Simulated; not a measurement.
Space group P4/nmm:1 (No. 129). a = 4.189 Å, b = 4.189 Å, c = 7.425 Å, α = 90.00°, β = 90.00°, γ = 90.00°
| atom | site | symmetry | x | y | z |
| --- | --- | --- | --- | --- | --- |
| Na | 2c | 4mm | 0.5000 | 0.0000 | 0.6393 |
| Al | 2a | -4m2 | 0.0000 | 0.0000 | 0.0000 |
| Ge | 2c | 4mm | 0.5000 | 0.0000 | 0.2151 |

Equation of state of this NaAlGe structure (not necessarily the ground state), with shape and atoms relaxed at each volume where symmetry leaves them free. It has no gap at any of these volumes. Level of theory: DFT PBE, scalar-relativistic, plane waves, PAW.

Cutoff 420 eV; k points 8×8×6 on the computed 6-atom cell (Γ-centred); Gaussian smearing, width 0.10 eV; no spin polarisation.

```json
{"V (Å³/atom)": "19.111", "E − E(largest V) (meV/atom)": "26.73", "P (GPa)": "6.32"}
{"V (Å³/atom)": "19.763", "E − E(largest V) (meV/atom)": "5.30", "P (GPa)": "4.31"}
{"V (Å³/atom)": "20.415", "E − E(largest V) (meV/atom)": "-8.70", "P (GPa)": "2.63"}
{"V (Å³/atom)": "21.066", "E − E(largest V) (meV/atom)": "-16.43", "P (GPa)": "1.21"}
{"V (Å³/atom)": "21.718", "E − E(largest V) (meV/atom)": "-18.91", "P (GPa)": "0.02"}
{"V (Å³/atom)": "22.369", "E − E(largest V) (meV/atom)": "-17.03", "P (GPa)": "-0.95"}
{"V (Å³/atom)": "23.021", "E − E(largest V) (meV/atom)": "-11.54", "P (GPa)": "-1.75"}
{"V (Å³/atom)": "23.889", "E − E(largest V) (meV/atom)": "0.00", "P (GPa)": "-2.49"}
```

**Question.** Fit a third-order Birch–Murnaghan equation to E(V).

**Answer.** V0 = 21.75 Å³/atom, B0 = 35 GPa, B0' = 5.3.

Wall time of the runs with 6 atoms in the input, where recorded: PBE fixed-volume relaxation (7 runs), 50 to 91 s each; PBE cell relaxation, 91 s. They ran on one thread (processor not recorded). This isn't a like-for-like benchmark. The program was a development build.
